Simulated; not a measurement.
Method: DFT PBE, scalar-relativistic, plane waves, PAW. All cells share a 420 eV cutoff and Γ-centred k meshes spaced at most about 0.3 Å⁻¹ (about 0.25 or finer for metals, 2π included). Spin is collinear in cells that carry moments; the others ran without spin or lost their moments.

Each guess is relaxed in cell and atoms at zero pressure, on a coarse mesh first where it starts far from rest and then on a converged one. The steps can't lower the symmetry of the start, but it can rise. Energies are static (0 K, no zero-point motion).

Two unrelaxed guesses for ReP3:

A.

Space group P6/mmm (No. 191). a = 6.009 Å, b = 6.009 Å, c = 5.137 Å, α = 90.00°, β = 90.00°, γ = 120.00°
```csv
atom,site,symmetry,x,y,z
Re,1b,6/mmm,0.0000,0.0000,0.5000
Re,1a,6/mmm,0.0000,0.0000,0.0000
P,6k,m2m,0.3451,0.0000,0.5000
```

B.

Space group P6/mmm (No. 191). a = 3.635 Å, b = 3.635 Å, c = 6.901 Å, α = 90.00°, β = 90.00°, γ = 120.00°
```tsv
atom	site	symmetry	x	y	z
Re	1b	6/mmm	0.0000	0.0000	0.5000
P	3g	mmm	0.5000	0.0000	0.5000
```

Question: Do they relax into the same structure? If not, which is lower?

Answer: No. B ends lower, by 0.82 eV/atom. A: P6/mmm at 20.1 Å³/atom → P6/mmm at 27.4 Å³/atom; B: P6/mmm at 19.7 Å³/atom → P6/mmm at 14.5 Å³/atom. Counting P atoms around Re (those within 1.25 times the shortest such distance or 1.15 times the sum of covalent radii; the shortest distance is added where it is long for a bond; a slash parts the counts of unlike sites), the end of A has Re 6/12 from 3.5 Å and the end of B has Re 6. The end of A holds P–P pairs (shortest 2.21 Å); in the end of B the shortest P–P distance is 2.47 Å, near bonding range too. End of A. Conventional cell: a = 7.171 Å, c = 4.929 Å. Re on its first site is surrounded by 2 Re at 2.46 Å and 6 P at 2.48 Å; around Re on its second site lie 2 Re at 2.46 Å; P is surrounded by 1 P at 2.21 Å, 2 P at 2.48 Å and 1 Re at 2.48 Å. End of B. Conventional cell: a = 5.210 Å, c = 2.473 Å. Re is surrounded by 2 Re at 2.47 Å and 6 P at 2.60 Å; P has 6 P at 2.47–2.60 Å and 2 Re at 2.60 Å.

Ends held by symmetry can be saddle points. Neither end is the lowest form computed: that has space group Pnma (No. 62), is reached from a Materials Project cell and lies 0.84 eV/atom below the better end. Even the lowest of the cells shown lies +0.48 eV/atom against the elements. Spin–orbit coupling, which can matter for Re, is left out. Another magnetic order may lie lower. Some structure types and database cells were kept out of the candidates from the start, so a known form may be missing.
